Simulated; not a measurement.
The cell is COD entry 9008695, as deposited and not checked against the literature; nothing was relaxed.

PbSe: DFT, PBE, all-electron LAPW, scalar-relativistic.

```yaml
crystal:
  lattice:
    - [0.0, 3.06215, 3.06215]
    - [3.06215, 0.0, 3.06215]
    - [3.06215, 3.06215, 0.0]
  atoms:
    - { symbol: Pb, position: [0.0, 0.0, 0.0] }
    - { symbol: Se, position: [0.5, 0.5, 0.5] }
kpoints:
  mp_grid: { grid: [7, 7, 7] }
  band_path:
    path:
      - [0.0, 0.0, 0.0]
      - [0.5, 0.0, 0.5]
      - [0.625, 0.25, 0.625]
      - [0.375, 0.375, 0.75]
      - [0.0, 0.0, 0.0]
      - [0.5, 0.5, 0.5]
      - [0.5, 0.25, 0.75]
      - [0.5, 0.0, 0.5]
    npoints: 8
scf:
  occupations: { method: fermi_dirac, width: 0.02 }
hamiltonian:
  xc: pbe
  pseudopotentials: { kind: all_electron, lapw: { basis_error: 0.0005 } }
output:
  forces: true
  stress: true
  eigenvalues: true
  populations: true
  dos: { projected: true, de: 0.2, e_range: [-14, 8] }
```

Output:

```
Pb: projections on atomic orbitals take those of the free atom 1s2 2s2 2p6 3s2 3p6 3d10 4s2 4p6 4d10 4f14 5s2 5p6 5d10 6s2 6p2, of charge +0.00 (hamiltonian.pseudopotentials.projection_atoms)
Se: projections on atomic orbitals take those of the free atom 1s2 2s2 2p6 3s2 3p6 3d10 4s2 4p4, of charge +0.00 (hamiltonian.pseudopotentials.projection_atoms)
LAPW: plane waves up to 7.310 Å⁻¹, error target 5.0e-4 eV per atom; small_component_spin mean_spin; Se in spheres of 1.445 Å, 24 of its electrons in bands, Dirac shells []; Pb in spheres of 1.617 Å, 36 of its electrons in bands, Dirac shells []
Engine: dft
Pseudopotentials: kind: all_electron
Pseudopotential: Pb, LAPW, valence charge 36, Koelling and Harmon's equation, gaussian nucleus
Pseudopotential: Se, LAPW, valence charge 24, Koelling and Harmon's equation, gaussian nucleus
Functional definition: PBE
  parameter kappa = 0.804
  parameter beta = 0.06672455060314922
  exchange = pbe_x(kappa = kappa, mu = beta*pi^2/3)
  correlation = pbe_c(beta = beta)
Crystal: 2 atoms, lattice volume = 57.426 Å³
Basis set: ecut = 203.57266619276098 eV, 339 PW (Γ), exchange–correlation at level 2
Bands: 36, of which v1, the nominal top of the filled ones, is band 30 counted from 1 (29 counted from 0)
Symmetry: 48 space group operations
Space group: Fm-3m (ITA 225), of the structure as read, at distance tolerance 3.9e-5 Å
k-points: 20 of 343
Non-local potential: Pb, projectors of the file, none
Non-local potential: Se, projectors of the file, none
Initial density: superposition of atomic densities (chi_scale 0.1, normalization cell, long waves kept (reshape's long-wave potential 0.00 eV rms))
Initial wavefunctions: plane waves of lowest kinetic energy (no species holds an atomic orbital)
Functional: x = pbe(κ = 0.804, μ = 0.2195149727645171), c = pbe(β = 0.06672455060314922)
iter 1 solved again at ethr=1.41e-3 eV; its pass at ethr=1.00e-1 eV (dr2=8.48e-1 eV) is discarded
SCF iter   1: F=—  HF=-634193.664161 eV  |F-HF|=—  |Δ(HF+E_count)|=         —  Δρ=2.48e-2  dr2=8.48e-1  ethr=1.41e-3  ⟨swp⟩=2.0  Hψ=4426  notcnv=0
preconditioner: auto → none  [insulator: Δε(μ)=1.081 eV  Ē_g=16.869 eV  σ=0.020 eV  W_gap=1.00  n_scr=14 (ndim 8)  ℏωp=21.9 eV  f_vac=0.120  D(μ)=0.00/eV (n_scr^D=0)  ε∞_Penn≈2.7]
iter 2 solved again at ethr=3.03e-5 eV; its pass at ethr=1.41e-3 eV (dr2=1.82e-2 eV) is discarded
SCF iter   2: F=—  HF=-634193.407884 eV  |F-HF|=—  |Δ(HF+E_count)|=   2.56e-1  Δρ=5.32e-3  dr2=1.82e-2  ethr=3.03e-5  ⟨swp⟩=2.0  Hψ=3845  notcnv=0
SCF iter   3: F=—  HF=-634193.374868 eV  |F-HF|=—  |Δ(HF+E_count)|=   3.30e-2  Δρ=3.31e-3  dr2=1.12e-2  ethr=3.03e-5  ⟨swp⟩=2.9  Hψ=2292  notcnv=0
SCF iter   4: F=—  HF=-634193.376566 eV  |F-HF|=—  |Δ(HF+E_count)|=   1.70e-3  Δρ=8.95e-4  dr2=6.63e-4  ethr=1.87e-5  ⟨swp⟩=2.0  Hψ=2255  notcnv=0
SCF iter   5: F=—  HF=-634193.376815 eV  |F-HF|=—  |Δ(HF+E_count)|=   2.50e-4  Δρ=1.17e-4  dr2=8.69e-6  ethr=1.11e-6  ⟨swp⟩=2.5  Hψ=2150  notcnv=0
SCF iter   6: F=—  HF=-634193.376828 eV  |F-HF|=—  |Δ(HF+E_count)|=   1.30e-5  Δρ=2.04e-5  dr2=3.86e-7  ethr=1.45e-8  ⟨swp⟩=3.0  Hψ=2219  notcnv=0
SCF iter   7: F=-634193.376828 eV  HF=-634193.376828 eV  |F-HF|=1.12e-8  |Δ(HF+E_count)|=   2.32e-7  Δρ=6.31e-6  dr2=4.16e-8  ethr=6.43e-10  ⟨swp⟩=3.0  Hψ=2198  notcnv=0
SCF 1 converged in 7 iterations: F = -634193.376828 eV  dr2 = 4.16e-8
NSCF: frozen V_eff on 57 k-points
SCF converged after 7 iterations
Free energy (F): -634193.376828 eV
Harris-Foulkes:  -634193.376828 eV  (|F-HF|=1.12e-8)
Internal energy: -634193.376828 eV  (E = F + TS)
E sigma→0 (E₀):  -634193.376828 eV
Fermi energy:    11.914808 eV
--- Per-component energies (eV) ---
  E_band       = -3855.516649
  E_kinetic    = 722667.140231
  E_xc         = -12976.398787
  E_electrostatic = -1343884.118272  (all electrons and nuclei)
  E_smearing   = -0.000000  (= −TS)
  E_closure    = 0.000000  (closes the sum)
  E_atoms      = -634185.215359  (free atoms, spherical and without spin; not in F)
  Σ components = -634193.376828   (vs F -634193.376828, Δ=0.00e0)
  Basis errors (estimates in eV, not in F): energy 1.9e-4 per atom: plane waves 1.7e-4 (9.3e-5 summed), levels above the bands 7.0e-176, relativity 2.5e-8, radial functions 2.1e-5, core shells 1.5e-8; eigenvalues (radial functions only) 2.4e-6; not estimated: angular momenta, meshes, grids; target (lapw.basis_error) 5.0e-4; muffin-tin radii Se 1.445 Å, Pb 1.617 Å
--- Forces (eV/Å), atoms counted from 1 ---
  atom   1  Pb     0.00000000     0.00000000     0.00000000
  atom   2  Se     0.00000000    -0.00000000    -0.00000000
  max |Σ_I F_I| component: 1.50e-30 eV/Å
--- Stress (GPa, compression-positive) ---
        2.297756       0.000000      -0.000000
        0.000000       2.297756       0.000000
       -0.000000       0.000000       2.297756
  P = ⅓ Tr σ = 2.2978 GPa (22.978 kbar)
--- Band table (eV; the first three rows and the last of 20) ---
  k-point 0: bands = ["-195.8136", "-135.2802", "-135.2802", "-135.2802", "-127.7612", "-116.7895", "-116.7870", "-116.7870", "-116.7870", "-116.7851", "-116.7851", "-116.7851", "-69.6059", "-69.6059", "-69.6059", "-35.4946", "-35.4946", "-35.4924", "-35.4924", "-35.4924", "-5.1140", "-5.1140", "-5.1140", "-5.1103", "-5.1103", "-1.8557", "5.4318", "9.8542", "9.8542", "9.8542", "16.4394", "16.4394", "16.4394", "18.2545", "18.2545", "18.2545"]
  k-point 1: bands = ["-195.8136", "-135.2802", "-135.2802", "-135.2802", "-127.7612", "-116.7895", "-116.7870", "-116.7870", "-116.7870", "-116.7851", "-116.7851", "-116.7851", "-69.6059", "-69.6059", "-69.6059", "-35.4946", "-35.4946", "-35.4924", "-35.4924", "-35.4924", "-5.1158", "-5.1158", "-5.1133", "-5.1070", "-5.1070", "-1.7028", "4.9319", "9.9076", "9.9076", "10.2025", "15.1573", "15.6073", "15.6073", "18.0578", "18.6919", "18.6919"]
  k-point 2: bands = ["-195.8136", "-135.2802", "-135.2802", "-135.2802", "-127.7612", "-116.7895", "-116.7870", "-116.7870", "-116.7870", "-116.7851", "-116.7851", "-116.7851", "-69.6059", "-69.6059", "-69.6059", "-35.4946", "-35.4946", "-35.4924", "-35.4924", "-35.4924", "-5.1259", "-5.1259", "-5.1119", "-5.0934", "-5.0934", "-1.2980", "3.9069", "10.0598", "10.0598", "10.8481", "13.5227", "14.3544", "14.3544", "18.4622", "19.7943", "19.7943"]
  k-point 19: bands = ["-195.8136", "-135.2802", "-135.2802", "-135.2802", "-127.7612", "-116.7895", "-116.7870", "-116.7870", "-116.7870", "-116.7851", "-116.7851", "-116.7851", "-69.6059", "-69.6059", "-69.6059", "-35.4947", "-35.4946", "-35.4924", "-35.4924", "-35.4923", "-5.1970", "-5.1124", "-5.1059", "-5.0947", "-5.0722", "-0.4327", "3.6507", "7.3923", "8.0557", "10.6667", "13.8168", "16.2524", "16.8531", "18.7025", "20.0809", "23.3332"]
--- Löwdin populations: 2 sites ---
  site symbol       q [e]
     0     Pb     81.6207
     1     Se     34.3383
  spilling = 0.000353 (of n_electrons = 116.000000)
```

populations.tsv:

```
# site	symbol	l	j	q
# orbitals = lowdin
# n_electrons = 116.000000
# spilling = 0.000353
# projection_atom_Pb: 1s2 2s2 2p6 3s2 3p6 3d10 4s2 4p6 4d10 4f14 5s2 5p6 5d10 6s2 6p2
# projection_atom_Se: 1s2 2s2 2p6 3s2 3p6 3d10 4s2 4p4
0	Pb	0_1S	-	2.000000
0	Pb	0_2S	-	1.999999
0	Pb	0_3S	-	1.999989
0	Pb	0_4S	-	1.999897
0	Pb	0_5S	-	1.998762
0	Pb	0_6S	-	1.935553
0	Pb	1_2P	-	6.000000
0	Pb	1_3P	-	6.000000
0	Pb	1_4P	-	5.999981
0	Pb	1_5P	-	5.998310
0	Pb	1_6P	-	1.691101
0	Pb	2_3D	-	10.000000
0	Pb	2_4D	-	10.000000
0	Pb	2_5D	-	9.997110
0	Pb	3_4F	-	14.000000
1	Se	0_1S	-	1.999996
1	Se	0_2S	-	1.999807
1	Se	0_3S	-	1.995885
1	Se	0_4S	-	1.812828
1	Se	1_2P	-	5.999997
1	Se	1_3P	-	5.999195
1	Se	1_4P	-	4.531008
1	Se	2_3D	-	9.999589
```

The run behind this (2 atoms in its input) took 15 s of wall time on one thread (processor not recorded). The program was a development build.
